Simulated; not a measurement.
What DFT gives for CaTl

```xyz
2
Lattice="3.9035 0.0000 0.0000 0.0000 3.9035 0.0000 0.0000 0.0000 3.9035" Properties=species:S:1:pos:R:3 pbc="T T T"
Ca    0.0000    0.0000    0.0000
Tl    1.9517    1.9517    1.9517
```

The numbers come from plane-wave PAW DFT: r2SCAN, no spin polarisation, 500 eV, 9×9×9 Γ-centred k points, fermi-dirac occupations (width 0.1 eV). Nothing was relaxed.

**Question.** Is it stable against the elements?

**Answer.** -0.52 eV an atom against the elements' usual phases (free molecules for gases, crystals otherwise, with no correction for O₂ or N₂), so it is bound against them; other compounds may still compete. Relaxing would lower it.

**Question.** Is there a gap?

**Answer.** It is a metal, with about 0.99 states/eV a cell as the mean within 0.25 eV of the Fermi level, mostly Tl p (76 %).

**Question.** Give the Bader charges.

**Answer.** Bader charges in e: Ca +1.34, Tl -1.34. In the mean Ca gives up most and Tl takes most.

**Question.** What does the stress say?

**Answer.** The pressure is -1.0 GPa (compression positive), so with the atoms held at these fractions the cell would first shrink.

Origin: a database entry at a rescaled volume.

Time and hardware: the run behind this (2 atoms in its input) took 8.9 s on one thread (processor not recorded). The program was a development build.
